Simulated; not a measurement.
# TiSi: energy and stress against strain

This session takes TiSi and sets out to see how energy and stress answer to the strain pattern (0, 0, 0, 0, 1, 0).

Method: DFT PBEsol, scalar-relativistic, plane waves, PAW.

### 1 The structure to begin with

The structure is orthorhombic, space group Cmmm (No. 65). The conventional cell has a = 3.632 Å, b = 4.235 Å, c = 3.804 Å, α = 90.00°, β = 90.00°, γ = 90.00°. Ti (site symmetry mmm) has 8 Si at 2.63 to 2.85 Å and 4 Ti at 2.79 Å in its first shell of neighbours. Si (site symmetry mmm) is surrounded by 8 Ti at 2.63 to 2.85 Å.

As a file:

```
CELL_PARAMETERS angstrom
1.81618 -2.11762 0.00000
1.81618 2.11762 0.00000
0.00000 0.00000 3.80393
ATOMIC_POSITIONS crystal
Ti 0.50000 0.50000 0.00000
Si 0.00000 0.00000 0.50000
```

It goes back to an entry of the Materials Project, which need not be the stable form.

No relaxation comes first: the listed cell is the starting point.

### 2 The reference cell

The reference gives a free energy of -3096.6260 eV, pressure -4.32 GPa, largest force 0.000 eV/Å and gap on the mesh none (metal). It was computed beforehand with the settings of the runs below.

### 3 The scan: energy and stress against strain

The cell is strained by ε times the Voigt pattern (0, 0, 0, 0, 1, 0) (xx, yy, zz, yz, xz, xy; engineering shear), with fractional coordinates fixed (clamped ions). The stress on the pattern is the sum of the stress components weighted by it, tension positive.

### 4 ε = -0.1000

File input.yaml:

```yaml
crystal:
  lattice:
    - [1.816178, -2.117624, -0.0908089]
    - [1.816178, 2.117624, -0.0908089]
    - [-0.1901967, 0.0, 3.803934]
  atoms:
    - { symbol: Ti, position: [0.5, 0.5, 0.0] }
    - { symbol: Si, position: [0.0, 0.0, 0.5] }
basis:
  ecutwfc: 420
kpoints:
  mp_grid: { grid: [18, 18, 12] }
hamiltonian:
  xc: pbesol
scf:
  occupations: { method: gaussian, width: 0.15 }
output:
  forces: true
  stress: true
  eigenvalues: true
```

Started as:

```sh
$ dft run input.yaml --threads 1 --pin off --max-ram 2560MiB --backend cpu --events-out ev --progress --plain --runs-dir out
```

The program printed, cut to the lines that bear on the results:

```text
Warning: RAYON_NUM_THREADS=1 ignored (pool sized by the plan → 1); use --threads N
[...]
Pseudopotentials: kind: paw
Pseudopotential: Ti, paw, valence charge 12, recommended cutoff 420 eV (normal), Ti.paw
Pseudopotential: Si, paw, valence charge 4, recommended cutoff 420 eV (normal), Si.paw
Functional definition: PBEsol
[...]
Crystal: 2 atoms, lattice volume = 29.187 Å³
Basis set: ecut = 420 eV, 567 PW (Γ), exchange–correlation on 40×40×54 points (8 copies of the dense FFT grid, shifted against one another)
Bands: 12, of which v1, the nominal top of the filled ones, is band 8 counted from 1 (7 counted from 0)
Symmetry: 4 space group operations
Space group: C2/m (ITA 12), of the structure as read, at distance tolerance 3.1e-5 Å
k-points: 1037 of 3888
[...]
SCF iter   1: F=—  HF=-3096.491519 eV  |F-HF|=—  |Δ(HF+E_count)|=         —  Δρ=6.28e-3  dr2=8.16e-3  ethr=1.77e-3  ⟨swp⟩=5.0  Hψ=66289  notcnv=0
[...]
SCF iter   6: F=-3096.488994 eV  HF=-3096.488994 eV  |F-HF|=1.02e-9  |Δ(HF+E_count)|=   8.39e-9  Δρ=2.64e-6  dr2=1.72e-9  ethr=1.23e-10  ⟨swp⟩=1.5  Hψ=37989  notcnv=0
[...]
SCF converged after 6 iterations
Free energy (F): -3096.488994 eV
[...]
E sigma→0 (E₀):  -3096.482400 eV
Entropy (-TS):   -0.013188 eV (-6.594 meV/atom)
Fermi energy:    13.260508 eV
[...]
--- Forces (eV/Å), atoms counted from 1 ---
  atom   1  Ti     0.00000000     0.00000000     0.00000000
  atom   2  Si     0.00000000     0.00000000     0.00000000
[...]
--- Stress (GPa, compression-positive) ---
       -0.000085      -0.000000      15.226643
       -0.000000      -4.453527       0.000000
       15.226641       0.000000      -0.745079
  P = ⅓ Tr σ = -1.7329 GPa (-17.329 kbar)
--- Band table (eV; the first three rows and the last of 1037) ---
  k-point 0: bands = ["-43.1195", "-19.6418", "-19.2318", "-19.1236", "1.5938", "10.8984", "11.7163", "12.1775", "14.8906", "15.5574", "16.2118", "18.5175"]
[...]
```

Run time: 24 s. Hardware: 1 thread of AMD EPYC 7R43 (Zen 3), shared host; peak memory 0.68 GiB.

### 5 ε = 0.0750

Edit input.yaml of step 4 so:

```diff
@@ -2,5 +2,5 @@
   lattice:
-    - [1.816178, -2.117624, -0.0908089]
-    - [1.816178, 2.117624, -0.0908089]
-    - [-0.1901967, 0.0, 3.803934]
+    - [1.816178, -2.117624, 0.068106675]
+    - [1.816178, 2.117624, 0.068106675]
+    - [0.142647525, 0.0, 3.803934]
   atoms:
```

Started as:

```sh
$ dft run input.yaml --threads 1 --pin off --max-ram 2560MiB --backend cpu --events-out ev --progress --plain --runs-dir out
```

The program printed, cut to the lines that bear on the results:

```text
[...]
SCF converged after 6 iterations
Free energy (F): -3096.549389 eV
[...]
E sigma→0 (E₀):  -3096.542875 eV
Entropy (-TS):   -0.013029 eV (-6.514 meV/atom)
Fermi energy:    13.261570 eV
[...]
--- Forces (eV/Å), atoms counted from 1 ---
  atom   1  Ti    -0.00000000     0.00000000     0.00000000
  atom   2  Si    -0.00000000     0.00000000    -0.00000000
[...]
--- Stress (GPa, compression-positive) ---
       -1.896928      -0.000000     -11.348369
       -0.000000      -4.523665      -0.000000
      -11.348367      -0.000000      -2.171102
  P = ⅓ Tr σ = -2.8639 GPa (-28.639 kbar)
--- Band table (eV; the first three rows and the last of 1037) ---
  k-point 0: bands = ["-43.1438", "-19.6649", "-19.2530", "-19.1438", "1.5788", "10.8775", "11.6697", "12.1625", "14.9088", "15.5748", "16.1917", "18.4830"]
[...]
```

Run time: 31 s. Hardware: 1 thread of AMD EPYC 7R43 (Zen 3), shared host; peak memory 0.69 GiB.

### 6 ε = -0.0500

Edit input.yaml of step 5 so:

```diff
@@ -2,5 +2,5 @@
   lattice:
-    - [1.816178, -2.117624, 0.068106675]
-    - [1.816178, 2.117624, 0.068106675]
-    - [0.142647525, 0.0, 3.803934]
+    - [1.816178, -2.117624, -0.04540445]
+    - [1.816178, 2.117624, -0.04540445]
+    - [-0.09509835, 0.0, 3.803934]
   atoms:
```

Started as:

```sh
$ dft run input.yaml --threads 1 --pin off --max-ram 2560MiB --backend cpu --events-out ev --progress --plain --runs-dir out
```

The program printed, cut to the lines that bear on the results:

```text
Warning: RAYON_NUM_THREADS=1 ignored (pool sized by the plan → 1); use --threads N
[...]
[... 4 set-up lines as earlier in the session ...]
[...]
Crystal: 2 atoms, lattice volume = 29.241 Å³
Basis set: ecut = 420 eV, 569 PW (Γ), exchange–correlation on 40×40×54 points (8 copies of the dense FFT grid, shifted against one another)
Bands: 12, of which v1, the nominal top of the filled ones, is band 8 counted from 1 (7 counted from 0)
[... 2 set-up lines as earlier in the session ...]
k-points: 1037 of 3888
[...]
SCF iter   1: F=—  HF=-3096.595011 eV  |F-HF|=—  |Δ(HF+E_count)|=         —  Δρ=6.62e-3  dr2=9.30e-3  ethr=1.77e-3  ⟨swp⟩=5.0  Hψ=66095  notcnv=0
[...]
SCF iter   6: F=-3096.592099 eV  HF=-3096.592099 eV  |F-HF|=1.19e-9  |Δ(HF+E_count)|=   8.31e-9  Δρ=2.73e-6  dr2=1.92e-9  ethr=1.28e-10  ⟨swp⟩=1.5  Hψ=37978  notcnv=0
[...]
SCF converged after 6 iterations
Free energy (F): -3096.592099 eV
[...]
E sigma→0 (E₀):  -3096.585645 eV
Entropy (-TS):   -0.012908 eV (-6.454 meV/atom)
Fermi energy:    13.262412 eV
[...]
--- Forces (eV/Å), atoms counted from 1 ---
  atom   1  Ti    -0.00000000    -0.00000000     0.00000000
  atom   2  Si    -0.00000000     0.00000000     0.00000000
[...]
--- Stress (GPa, compression-positive) ---
       -3.255056      -0.000000       7.533482
       -0.000000      -4.584372      -0.000000
        7.533480      -0.000000      -3.176245
  P = ⅓ Tr σ = -3.6719 GPa (-36.719 kbar)
--- Band table (eV; the first three rows and the last of 1037) ---
  k-point 0: bands = ["-43.1611", "-19.6813", "-19.2682", "-19.1582", "1.5681", "10.8626", "11.6366", "12.1519", "14.9222", "15.5876", "16.1773", "18.4581"]
[...]
```

Run time: 22 s. Hardware: 1 thread of AMD EPYC 7R43 (Zen 3), shared host; peak memory 0.68 GiB.

### 7 At ε = 0.0250

Edit input.yaml of step 6 so:

```diff
@@ -2,5 +2,5 @@
   lattice:
-    - [1.816178, -2.117624, -0.04540445]
-    - [1.816178, 2.117624, -0.04540445]
-    - [-0.09509835, 0.0, 3.803934]
+    - [1.816178, -2.117624, 0.022702225]
+    - [1.816178, 2.117624, 0.022702225]
+    - [0.047549175, 0.0, 3.803934]
   atoms:
@@ -20 +20,5 @@
   eigenvalues: true
+  write_density: true
+  write_potential: true
+  elf: true
+  volumetric_format: npy
```

Started as:

```sh
$ dft run input.yaml --threads 1 --pin off --max-ram 2560MiB --backend cpu --events-out ev --progress --plain --runs-dir out
```

The program printed:

```text
[... 32 lines left out ...]
SCF 1 converged in 6 iterations: F = -3096.617559 eV  dr2 = 1.83e-9
SCF converged after 6 iterations
Free energy (F): -3096.617559 eV
Harris-Foulkes:  -3096.617559 eV  (|F-HF|=1.08e-9)
Internal energy: -3096.604742 eV  (E = F + TS)
E sigma→0 (E₀):  -3096.611150 eV
Entropy (-TS):   -0.012817 eV (-6.409 meV/atom)
Fermi energy:    13.263278 eV
--- Per-component energies (eV) ---
  E_band       = -128.789864
  E_kinetic    = 316.419212
  E_local      = -959.454477  (includes V_loc(G=0)·N_el)
  E_nonlocal   = 35.151552
  E_hartree    = 411.927220
  E_xc         = -153.505957
  E_vxc        = -171.154198  (∫ρ·V_xc dr)
  E_paw        = -1521.753104  (= ΣΔE_a)
  E_vpaw       = -173.604929  (= ΣTr[D̂ρ^β])
  E_aug_tail   = 0.000133  (compensation charges beyond the density's cutoff)
  E_ewald      = -1225.560265
  E_core_change = 0.170945  (= ΣΔE_core)
  E_smearing   = -0.012817  (= −TS)
  E_closure    = 0.000000  (closes the sum)
  Σ components = -3096.617559   (vs F -3096.617559, Δ=0.00e0)
--- Forces (eV/Å), atoms counted from 1 ---
  atom   1  Ti     0.00000000     0.00000000     0.00000000
  atom   2  Si     0.00000000     0.00000000     0.00000000
  max |Σ_I F_I| component: 0.00e0 eV/Å
--- Stress (GPa, compression-positive) ---
       -4.072921       0.000000      -3.758132
        0.000000      -4.625417       0.000000
       -3.758131       0.000000      -3.770498
  P = ⅓ Tr σ = -4.1563 GPa (-41.563 kbar)
--- Band table (eV; the first three rows and the last of 1037) ---
  k-point 0: bands = ["-43.1715", "-19.6913", "-19.2774", "-19.1666", "1.5616", "10.8536", "11.6168", "12.1456", "14.9303", "15.5955", "16.1687", "18.4430"]
  k-point 1: bands = ["-43.1713", "-19.6942", "-19.2772", "-19.1665", "1.6282", "10.2694", "12.0837", "12.1640", "14.8281", "15.5405", "16.1737", "18.6394"]
  k-point 2: bands = ["-43.1710", "-19.7023", "-19.2769", "-19.1662", "1.8213", "9.3659", "12.2151", "12.6694", "14.5867", "15.4020", "16.1873", "19.1597"]
  k-point 1036: bands = ["-43.0333", "-19.7253", "-19.6555", "-19.5825", "8.4290", "9.4442", "9.9085", "10.1564", "15.4026", "15.8444", "15.9027", "17.3539"]
```

Run time: 30 s. Hardware: 1 thread of AMD EPYC 7R43 (Zen 3), shared host; peak memory 0.65 GiB.

The maps below are laid out on this run's own conventional cell (a, b, c = 3.633, 4.235, 3.804 Å).

Density in a lattice plane of the grid's cell (edges 3.63 and 3.80 Å, at 0.000 of the third edge), which holds Ti and Si.

Ten even steps from '0' (0.04 e/Å³) to '9' (10.21 e/Å³):
```
0000000247998742000000
0000000135676421000000
0000000012333210000000
0000000000111000000000
0000000000000000000000
0000000000000000000000
0000000000000000000000
0000000000000000000000
0000000000000000000000
0000000000000000000000
0000000000000000000000
0000000000000000000000
0000000000000000000000
0000000000000000000000
0000000000000000000000
0000000000111000000000
0000000012333210000000
0000000124676531000000
0000000247899742000000
0000000257999752000000
```
Columns run along the first of these edges and rows up along the second, over one cell in 22 and 20 even steps from the bottom left corner. Atoms in the plane (fractional): Ti at (0.50, 1.00), Si at (0.00, 0.50).

ELF in the same plane.

Values, 12 rows by 12 columns:
```
0.49 0.38 0.14 0.15 0.53 0.53 0.34 0.54 0.51 0.14 0.14 0.37
0.71 0.64 0.39 0.17 0.29 0.55 0.62 0.53 0.25 0.15 0.38 0.63
0.82 0.80 0.70 0.40 0.15 0.15 0.18 0.13 0.13 0.38 0.69 0.79
0.61 0.67 0.74 0.65 0.41 0.20 0.14 0.19 0.38 0.63 0.73 0.66
0.35 0.37 0.59 0.70 0.59 0.38 0.27 0.37 0.57 0.69 0.58 0.36
0.59 0.34 0.47 0.68 0.62 0.43 0.33 0.43 0.62 0.68 0.47 0.34
0.35 0.36 0.58 0.69 0.57 0.37 0.27 0.38 0.59 0.70 0.59 0.37
0.61 0.66 0.73 0.63 0.38 0.19 0.14 0.20 0.41 0.65 0.74 0.67
0.82 0.79 0.69 0.38 0.13 0.13 0.18 0.15 0.15 0.40 0.70 0.80
0.71 0.63 0.38 0.15 0.25 0.53 0.62 0.55 0.29 0.17 0.39 0.64
0.49 0.37 0.14 0.14 0.51 0.54 0.34 0.53 0.53 0.15 0.14 0.38
0.36 0.25 0.08 0.18 0.57 0.28 0.00 0.28 0.57 0.18 0.08 0.25
```
Columns run along the first of these edges and rows up along the second, over one cell in 12 and 12 even steps from the bottom left corner. Atoms in the plane (fractional): Ti at (0.50, 1.00), Si at (0.00, 0.50).

Both are smooth fields of the valence electrons: close to the nuclei they are not physical.

The highest ELF values outside the cores: 0.82 beside Si, off the lines to its neighbours, 1.0 Å from Si.

### 8 At ε = 0.0875

File input.yaml:

```yaml
crystal:
  lattice:
    - [1.816178, -2.117624, 0.0794577875]
    - [1.816178, 2.117624, 0.0794577875]
    - [0.1664221125, 0.0, 3.803934]
  atoms:
    - { symbol: Ti, position: [0.5, 0.5, 0.0] }
    - { symbol: Si, position: [0.0, 0.0, 0.5] }
basis:
  ecutwfc: 420
kpoints:
  mp_grid: { grid: [18, 18, 12] }
hamiltonian:
  xc: pbesol
scf:
  occupations: { method: gaussian, width: 0.15 }
output:
  forces: true
  stress: true
  eigenvalues: true
```

Started as:

```sh
$ dft run input.yaml --threads 1 --pin off --max-ram 2560MiB --backend cpu --events-out ev --progress --plain --runs-dir out
```

The program printed, cut to the lines that bear on the results:

```text
Warning: RAYON_NUM_THREADS=1 ignored (pool sized by the plan → 1); use --threads N
[...]
[... 4 set-up lines as earlier in the session ...]
[...]
Crystal: 2 atoms, lattice volume = 29.204 Å³
Basis set: ecut = 420 eV, 567 PW (Γ), exchange–correlation on 40×40×54 points (8 copies of the dense FFT grid, shifted against one another)
Bands: 12, of which v1, the nominal top of the filled ones, is band 8 counted from 1 (7 counted from 0)
[... 2 set-up lines as earlier in the session ...]
k-points: 1037 of 3888
[...]
SCF iter   1: F=—  HF=-3096.524077 eV  |F-HF|=—  |Δ(HF+E_count)|=         —  Δρ=6.37e-3  dr2=8.49e-3  ethr=1.77e-3  ⟨swp⟩=5.0  Hψ=66352  notcnv=0
[...]
the search or the solves at the SCF's close seem to have found levels that the self-consistency loop had missed (the run counts 2). By its estimate they hold under 1e-12 electrons; where the run keeps them, the occupations were computed again with them
[...]
SCF converged after 6 iterations
Free energy (F): -3096.521437 eV
[...]
E sigma→0 (E₀):  -3096.514883 eV
Entropy (-TS):   -0.013108 eV (-6.554 meV/atom)
Fermi energy:    13.261088 eV
[...]
--- Forces (eV/Å), atoms counted from 1 ---
  atom   1  Ti     0.00000000     0.00000000     0.00000000
  atom   2  Si     0.00000000     0.00000000     0.00000000
[...]
--- Stress (GPa, compression-positive) ---
       -1.015756      -0.000000     -13.277778
       -0.000000      -4.489144       0.000000
      -13.277776       0.000000      -1.510981
  P = ⅓ Tr σ = -2.3386 GPa (-23.386 kbar)
--- Band table (eV; the first three rows and the last of 1037) ---
  k-point 0: bands = ["-43.1325", "-19.6542", "-19.2432", "-19.1345", "1.5858", "10.8872", "11.6913", "12.1695", "14.9003", "15.5666", "16.2010", "18.4991"]
[...]
```

It took 31 s on 1 thread of AMD EPYC 7R43 (Zen 3), shared host; peak memory 0.69 GiB.

### 9 At ε = 0.0625

Edit input.yaml of step 8 so:

```diff
@@ -2,5 +2,5 @@
   lattice:
-    - [1.816178, -2.117624, 0.0794577875]
-    - [1.816178, 2.117624, 0.0794577875]
-    - [0.1664221125, 0.0, 3.803934]
+    - [1.816178, -2.117624, 0.0567555625]
+    - [1.816178, 2.117624, 0.0567555625]
+    - [0.1188729375, 0.0, 3.803934]
   atoms:
```

Started as:

```sh
$ dft run input.yaml --threads 1 --pin off --max-ram 2560MiB --backend cpu --events-out ev --progress --plain --runs-dir out
```

The program printed, cut to the lines that bear on the results:

```text
Warning: RAYON_NUM_THREADS=1 ignored (pool sized by the plan → 1); use --threads N
[...]
[... 4 set-up lines as earlier in the session ...]
[...]
Crystal: 2 atoms, lattice volume = 29.231 Å³
Basis set: ecut = 420 eV, 575 PW (Γ), exchange–correlation on 40×40×54 points (8 copies of the dense FFT grid, shifted against one another)
Bands: 12, of which v1, the nominal top of the filled ones, is band 8 counted from 1 (7 counted from 0)
[... 2 set-up lines as earlier in the session ...]
k-points: 1037 of 3888
[...]
SCF iter   1: F=—  HF=-3096.575753 eV  |F-HF|=—  |Δ(HF+E_count)|=         —  Δρ=6.55e-3  dr2=9.07e-3  ethr=1.77e-3  ⟨swp⟩=5.0  Hψ=66310  notcnv=0
[...]
the search or the solves at the SCF's close seem to have found levels that the self-consistency loop had missed (the run counts 1). By its estimate they hold under 1e-12 electrons; where the run keeps them, the occupations were computed again with them
[...]
SCF converged after 6 iterations
Free energy (F): -3096.572923 eV
[...]
E sigma→0 (E₀):  -3096.566442 eV
Entropy (-TS):   -0.012962 eV (-6.481 meV/atom)
Fermi energy:    13.261991 eV
[...]
--- Forces (eV/Å), atoms counted from 1 ---
  atom   1  Ti     0.00000000     0.00000000     0.00000000
  atom   2  Si     0.00000000     0.00000000     0.00000000
[...]
--- Stress (GPa, compression-positive) ---
       -2.643393       0.000000      -9.434566
        0.000000      -4.555867       0.000000
       -9.434564       0.000000      -2.725814
  P = ⅓ Tr σ = -3.3084 GPa (-33.084 kbar)
--- Band table (eV; the first three rows and the last of 1037) ---
  k-point 0: bands = ["-43.1533", "-19.6739", "-19.2614", "-19.1517", "1.5729", "10.8693", "11.6515", "12.1567", "14.9161", "15.5818", "16.1838", "18.4693"]
[...]
```

It took 38 s on 1 thread of AMD EPYC 7R43 (Zen 3), shared host; peak memory 0.69 GiB.

### 10 ε = 0.0375

Edit input.yaml of step 9 so:

```diff
@@ -2,5 +2,5 @@
   lattice:
-    - [1.816178, -2.117624, 0.0567555625]
-    - [1.816178, 2.117624, 0.0567555625]
-    - [0.1188729375, 0.0, 3.803934]
+    - [1.816178, -2.117624, 0.0340533375]
+    - [1.816178, 2.117624, 0.0340533375]
+    - [0.0713237625, 0.0, 3.803934]
   atoms:
```

Started as:

```sh
$ dft run input.yaml --threads 1 --pin off --max-ram 2560MiB --backend cpu --events-out ev --progress --plain --runs-dir out
```

The program printed, cut to the lines that bear on the results:

```text
[...]
SCF converged after 6 iterations
Free energy (F): -3096.606965 eV
[...]
E sigma→0 (E₀):  -3096.600535 eV
Entropy (-TS):   -0.012860 eV (-6.430 meV/atom)
Fermi energy:    13.262856 eV
[...]
--- Forces (eV/Å), atoms counted from 1 ---
  atom   1  Ti     0.00000000     0.00000000     0.00000000
  atom   2  Si     0.00000000     0.00000000     0.00000000
[...]
--- Stress (GPa, compression-positive) ---
       -3.731720       0.000000      -5.642311
        0.000000      -4.607887       0.000000
       -5.642310       0.000000      -3.523860
  P = ⅓ Tr σ = -3.9545 GPa (-39.545 kbar)
--- Band table (eV; the first three rows and the last of 1037) ---
  k-point 0: bands = ["-43.1671", "-19.6871", "-19.2735", "-19.1631", "1.5643", "10.8574", "11.6250", "12.1482", "14.9269", "15.5922", "16.1723", "18.4493"]
[...]
```

Run time: 27 s. Hardware: 1 thread of AMD EPYC 7R43 (Zen 3), shared host; peak memory 0.67 GiB.

### 11 Point ε = 0.0125

Edit input.yaml of step 10 so:

```diff
@@ -2,5 +2,5 @@
   lattice:
-    - [1.816178, -2.117624, 0.0340533375]
-    - [1.816178, 2.117624, 0.0340533375]
-    - [0.0713237625, 0.0, 3.803934]
+    - [1.816178, -2.117624, 0.0113511125]
+    - [1.816178, 2.117624, 0.0113511125]
+    - [0.0237745875, 0.0, 3.803934]
   atoms:
```

Started as:

```sh
$ dft run input.yaml --threads 1 --pin off --max-ram 2560MiB --backend cpu --events-out ev --progress --plain --runs-dir out
```

The program printed, cut to the lines that bear on the results:

```text
[...]
SCF converged after 6 iterations
Free energy (F): -3096.623906 eV
[...]
E sigma→0 (E₀):  -3096.617513 eV
Entropy (-TS):   -0.012786 eV (-6.393 meV/atom)
Fermi energy:    13.263589 eV
[...]
--- Forces (eV/Å), atoms counted from 1 ---
  atom   1  Ti    -0.00000000    -0.00000000     0.00000000
  atom   2  Si    -0.00000000     0.00000000     0.00000000
[...]
--- Stress (GPa, compression-positive) ---
       -4.278050      -0.000000      -1.878102
       -0.000000      -4.636137       0.000000
       -1.878101       0.000000      -3.917743
  P = ⅓ Tr σ = -4.2773 GPa (-42.773 kbar)
--- Band table (eV; the first three rows and the last of 1037) ---
  k-point 0: bands = ["-43.1741", "-19.6938", "-19.2797", "-19.1687", "1.5600", "10.8514", "11.6118", "12.1440", "14.9323", "15.5975", "16.1665", "18.4392"]
[...]
```

It took 31 s on 1 thread of AMD EPYC 7R43 (Zen 3), shared host; peak memory 0.68 GiB.

### 12 The scan collected

Collected from the runs (energy zero: the undisturbed cell):

| ε | ΔE (meV/atom) | stress on the pattern (GPa) | pressure (GPa) |
| --- | --- | --- | --- |
| -0.1000 | 68.5 | -15.23 | -1.7 |
| -0.0500 | 17.0 | -7.53 | -3.7 |
| 0.0000 | 0.0 | 0.00 | -4.3 |
| 0.0125 | 1.1 | 1.88 | -4.3 |
| 0.0250 | 4.2 | 3.76 | -4.2 |
| 0.0375 | 9.5 | 5.64 | -4.0 |
| 0.0625 | 26.5 | 9.43 | -3.3 |
| 0.0750 | 38.3 | 11.35 | -2.9 |
| 0.0875 | 52.3 | 13.28 | -2.3 |

Not run, since symmetry makes them alike: 0.1000 repeats -0.1000, -0.0750 repeats 0.0750, 0.0500 repeats -0.0500, -0.0250 repeats 0.0250. Energy, pressure and gap are the same there.

### 13 What came out

| quantity | value |
| --- | --- |
| slope of the stress at ε = 0, from the points at -0.0500, 0 and 0.0125 | 150 GPa |

In words: The slope of the stress at zero strain, 150 GPa, estimates C55 with clamped ions in this Cartesian frame; letting the atoms relax could not make it stiffer. The step is wide, so higher orders mix in. The reference stands under -4.3 GPa, so this is no zero-stress constant. The undisturbed cell stays the lowest of the sampled points.
